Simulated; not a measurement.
## CaO with Cd replacing Ca, one structure, two calculations

Cell: a supercell of CaO (rock salt type, Fm-3m) built from a COD entry, with the ions relaxed around the defect (PBE).

Space group Fm-3m (No. 225); a = 14.4390 Å.

| site | Wyckoff | site symmetry | x | y | z |
| --- | --- | --- | --- | --- | --- |
| Cd | 4a | m-3m | 0.0000 | 0.0000 | 0.0000 |
| Ca2 | 48h | m.m2 | 0.1662 | 0.1662 | 0.0000 |
| Ca5 | 32f | .3m | 0.3333 | 0.1667 | 0.1667 |
| Ca15 | 24e | 4m.m | 0.5000 | 0.5000 | 0.3338 |
| O28 | 32f | .3m | 0.1666 | 0.1666 | 0.1666 |
| O30 | 24e | 4m.m | 0.5000 | 0.5000 | 0.1684 |
| O32 | 48i | m.m2 | 0.5000 | 0.3333 | 0.3333 |
| O41 | 4b | m-3m | 0.5000 | 0.5000 | 0.5000 |

One atom of each set is listed; the run and its k-mesh use a cell of 54 atoms with edges of 10.21, 10.21, 10.21 Å.

First run. Level of theory: DFT, PBE, plane waves and PAW, scalar-relativistic, 420 eV cutoff, Γ-centred 2×2×2 k-points, Fermi–Dirac smearing 0.01 eV.

```json
{"site": "Cd", "V_zz (10²¹ V/m²)": "0.00", "η": "–"}
{"site": "Ca2", "V_zz (10²¹ V/m²)": "0.060", "η": "0.87"}
{"site": "Ca5", "V_zz (10²¹ V/m²)": "0.026", "η": "0.00"}
{"site": "Ca15", "V_zz (10²¹ V/m²)": "0.17", "η": "0.00"}
{"site": "O28", "V_zz (10²¹ V/m²)": "0.038", "η": "0.00"}
{"site": "O30", "V_zz (10²¹ V/m²)": "3.48", "η": "0.00"}
{"site": "O32", "V_zz (10²¹ V/m²)": "-0.038", "η": "0.85"}
```

Second run. The same atoms and settings, except that the functional is r2SCAN and the cutoff is 500 eV.

**Question.** Given the first result, estimate the second.

**Answer.** 

```tsv
site	V_zz	η	change of V_zz
Cd	0.00	–	0.00
Ca2	0.077	0.57	+0.02
Ca5	0.028	0.00	0.00
Ca15	0.13	0.00	-0.04
O28	0.049	0.00	+0.01
O30	3.42	0.00	-0.06
O32	-0.039	0.82	0.00
```

The largest change of V_zz is on O30, from 3.48 to 3.42. In per cent, |V_zz| changes by -2 on O (all sites that start above 0.5). Other sites without a gradient aren't listed.

The defect repeats with the cell of 54 atoms, so it feels its images: sites between two images don't show the values beside a lone defect, and zeros or small values of η there can come from the images' arrangement. The relaxation keeps the site symmetry m-3m of the start, so the impurity can't leave its site; a start off the site could end lower. Without spin–orbit coupling (the program notes it for Cd) the gradients can shift by some per cent, and by up to a factor of two, as the program warns.

Of two timed runs behind this (inputs of 54 atoms), the shorter took 3 min of wall time and the longer 3.8 min, on one thread of Arm Neoverse V1. Launch command: `dft run input.yaml --threads 1 --pin off --max-ram 3072MiB --backend cpu --events-out ev --progress --plain --runs-dir out`. The hosts were shared, so the times are rough. The program was a development build.
